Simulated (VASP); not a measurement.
Crystal: ScTe.

```xyz
8
Lattice="4.0969 0.0000 0.0000 -2.0484 3.5480 0.0000 0.0000 0.0000 13.6020" Properties=species:S:1:pos:R:3 pbc="T T T"
Te    0.0000    0.0000    6.8010
Te    0.0000    0.0000    0.0000
Te    2.0485    1.1827   10.2015
Te    0.0000    2.3653    3.4005
Sc    2.0485    1.1827    5.1919
Sc    0.0000    2.3653   11.9929
Sc    2.0485    1.1827    1.6091
Sc    0.0000    2.3653    8.4101
```

```yaml
Program: VASP 6.6.1
Task: relaxation of cell and atoms
Functional: BLYP
Dispersion: D3(BJ)
Potentials_or_basis: VASP PAW PBE potentials, release 64 (Te, Sc_sv)
Cutoff: 600 eV
k_mesh: 8 × 8 × 2
Occupations: fermi-dirac, width 0.05 eV
Spin: no spin polarisation
```

At the start: pressure -1.2 GPa; volume 24.71 Å³/atom.

Q: Where does the relaxation end?

A: Over 11 steps the energy falls by 2.2 meV/atom and the volume is 24.28 Å³/atom (-1.8 %); space group P6_3/mmc (No. 194, to 0.05 Å).

The path:
```csv
step,energy change (eV),largest force (eV/Å),pressure (GPa),volume (Å³)
1,0.0000,0.0981,-1.20,197.72
2,-0.0109,0.0730,0.70,192.46
3,-0.0144,0.0796,0.06,194.15
4,-0.0144,0.0812,0.02,194.22
5,-0.0155,0.0571,0.01,194.24
6,-0.0171,0.0089,-0.01,194.30
7,-0.0172,0.0056,-0.02,194.32
8,-0.0173,0.0009,0.03,194.18
9,-0.0173,0.0011,0.04,194.13
10,-0.0173,0.0039,-0.04,194.32
11,-0.0173,0.0016,-0.01,194.25
```

Final structure:
```cif
data_structure
_symmetry_space_group_name_H-M 'P 1'
_symmetry_Int_Tables_number 1
_cell_length_a 4.0627
_cell_length_b 4.0627
_cell_length_c 13.5893
_cell_angle_alpha 90.000
_cell_angle_beta 90.000
_cell_angle_gamma 120.000
_cell_volume 194.25
loop_
_atom_site_label
_atom_site_type_symbol
_atom_site_fract_x
_atom_site_fract_y
_atom_site_fract_z
_atom_site_occupancy
Te1 Te 0.00000 0.00000 0.50000 1
Te2 Te 0.00000 0.00000 0.00000 1
Te3 Te 0.66667 0.33333 0.75000 1
Te4 Te 0.33333 0.66667 0.25000 1
Sc1 Sc 0.66667 0.33333 0.38028 1
Sc2 Sc 0.33333 0.66667 0.88028 1
Sc3 Sc 0.66667 0.33333 0.11972 1
Sc4 Sc 0.33333 0.66667 0.61972 1
```

Caveat: the PAW data sets were made with another functional, which shifts forces and pressure a little; pairwise dispersion overbinds metals, which lowers pressure and volume.

Timing: the BLYP+D3(BJ) cell relaxation behind this (8 atoms in its input) took 24 min of wall time on one MPI rank of Intel Xeon 6975P-C (Granite Rapids). Launch command: `mpirun -np 1 vasp_std > vasp.out`. The host was shared, so the time is rough.
